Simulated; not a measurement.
Crystal: CaIrO3.

```
CELL_PARAMETERS angstrom
1.57330 -4.93450 0.00000
1.57330 4.93450 0.00000
0.00000 0.00000 7.30190
ATOMIC_POSITIONS crystal
Ir 0.00000 0.00000 0.00000
Ir 0.00000 0.00000 0.50000
Ca 0.75020 0.24980 0.25000
Ca 0.24980 0.75020 0.75000
O 0.62760 0.37240 0.55050
O 0.37240 0.62760 0.05050
O 0.37240 0.62760 0.44950
O 0.62760 0.37240 0.94950
O 0.07560 0.92440 0.25000
O 0.92440 0.07560 0.75000
```

| Property | Result |
| --- | --- |
| Program | unnamed code |
| Task | relaxation of cell and atoms |
| Functional | PBE |
| Potentials or basis | built-in PAW |
| Cutoff | 420 eV (not typed: the program's choice for these potentials) |
| k mesh | 7 × 7 × 3 |
| Occupations | fermi-dirac, width 0.05 eV |
| Spin | no spin polarisation |

At the start: volume 11.34 Å³/atom.

How do energy, volume and symmetry change on relaxing?

It ends after 10 steps and the volume is 11.59 Å³/atom (+2.2 %); space group Cmcm (No. 63, to 0.05 Å).

Step by step:
```tsv
step	energy change (eV)	largest force (eV/Å)	volume (Å³)
1	0.0000	0.1111	113.38
2	-0.0332	0.1665	115.93
3	-0.0483	0.0822	115.81
4	-0.0496	0.0461	115.70
5	-0.0499	0.0246	115.76
6	-0.0498	0.0172	115.78
7	-0.0500	0.0010	115.77
8	-0.0616	0.0011	115.77
9	-0.0612	0.0022	115.88
10	-0.0617	0.0022	115.88
```

Final structure:
```
Ir Ca O
1.0
     1.60592   -4.91434    0.00000
     1.60592    4.91434    0.00000
     0.00000    0.00000    7.34147
Ir Ca O
2 2 6
Cartesian
  0.0000 0.0000 0.0000
  0.0000 0.0000 3.6707
  1.6059 -2.4614 1.8354
  1.6059 2.4614 5.5061
  1.6059 -1.2279 4.0336
  1.6059 1.2279 0.3629
  1.6059 1.2279 3.3079
  1.6059 -1.2279 6.9786
  1.6059 4.1519 1.8354
  1.6059 -4.1519 5.5061
```

The cell as given is a measured one (11.34 Å³/atom); PBE puts the equilibrium volume +2.2 % from it, thermal expansion not counted.

Caveat: the plane-wave basis is chosen anew once the cell has moved, so the energies of steps on either side of that aren't comparable; the pressure holds a Pulay correction of +0.6 GPa for the finite cutoff.

The PBE cell relaxation behind this (10 atoms in its input) took 33 s of wall time on 4 threads of Arm Neoverse V1, with a peak memory of 0.57 GiB. The command was `dft run input.yaml --threads 4 --pin off --max-ram 11264MiB --backend cpu --events-out ev --progress --plain --runs-dir out`. The host was shared with other jobs. The program was a development build.
